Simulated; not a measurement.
Write the native input for the program that does the following.

```yaml
Task: band structure
Functional: HSE06
Potentials_or_basis: built-in PAW
Cutoff: "420 eV (not typed: the program's choice for these potentials)"
k_mesh: 4 × 4 × 4
Occupations: fermi-dirac, width 0.05 eV
Spin: no spin polarisation
Path: "[[\"G\", \"X\", \"S\", \"R\", \"A\", \"Z\", \"G\", \"Y\", \"X1\", \"A1\", \"T\", \"Y\"], [\"Z\", \"T\"]]"
Points_for_each_segment_of_the_path: 4
```

ZrPbO3:

```xyz
5
Lattice="4.1340 0.0000 0.0000 0.0000 2.9450 2.9485 0.0000 -2.9450 2.9485" Properties=species:S:1:pos:R:3 pbc="T T T"
Pb    0.0000    0.0000    0.0000
Zr    2.0670    0.0000    3.1313
O     0.0000    0.0000    3.0664
O     2.0670   -1.4136    1.6394
O     2.0670    1.4136    1.6394
```

The input as run:

input

```
crystal:
  lattice:
    - [4.134, 0.0, 0.0]
    - [0.0, 2.945, 2.9485]
    - [0.0, -2.945, 2.9485]
  atoms:
    - { symbol: Pb, position: [0.0, 0.0, 0.0] }
    - { symbol: Zr, position: [0.5, 0.531, 0.531] }
    - { symbol: O, position: [0.0, 0.52, 0.52] }
    - { symbol: O, position: [0.5, 0.038, 0.518] }
    - { symbol: O, position: [0.5, 0.518, 0.038] }
hamiltonian:
  xc: hse06
  pseudopotentials: { kind: paw }
kpoints:
  mp_grid: { grid: [4, 4, 4] }
  band_path:
    path:
      - [[0.0, 0.0, 0.0], [0.0, 0.4994068301, -0.4994068301], [0.0, 0.0, -0.5], [-0.5, 0.0, -0.5], [-0.5, 0.4994068301, -0.4994068301], [-0.5, 0.0, 0.0], [0.0, 0.0, 0.0], [0.0, -0.5, -0.5], [0.0, -0.4994068301, -0.5005931699], [-0.5, -0.4994068301, -0.5005931699], [-0.5, -0.5, -0.5], [0.0, -0.5, -0.5]]
      - [[-0.5, 0.0, 0.0], [-0.5, -0.5, -0.5]]
    npoints: 4
scf:
  occupations: { method: fermi_dirac, width: 0.05 }
  n_extra_bands: 12
output:
  forces: true
  stress: true
  eigenvalues: true
  fatbands: false
```

Results of the run:

| Item | Value |
| --- | --- |
| Pressure | -0.6 GPa |
| Largest force | 1.019 eV/Å |
| Band gap on the k mesh | 3.42 eV, direct |
| Band gap along the path | 3.42 eV, direct |

Caveat: the pressure holds a Pulay correction of +0.4 GPa for the finite cutoff; spin-orbit coupling is left out, which as a rule narrows the gap of such compounds by several tenths of an eV; the PAW data sets come from PBE, with cores solved anew for the run's functional, which leaves a small shift of forces and pressure; forces of over 1 eV/Å show positions far from the minimum, so gaps and moduli don't describe the material at rest; the thresholds are loose for stress.

It took 59 s on 1 × NVIDIA H100 80GB HBM3 with 2 threads of AMD EPYC 7R13 Processor (Zen 3), on a shared host, peak memory 2.5 GiB.
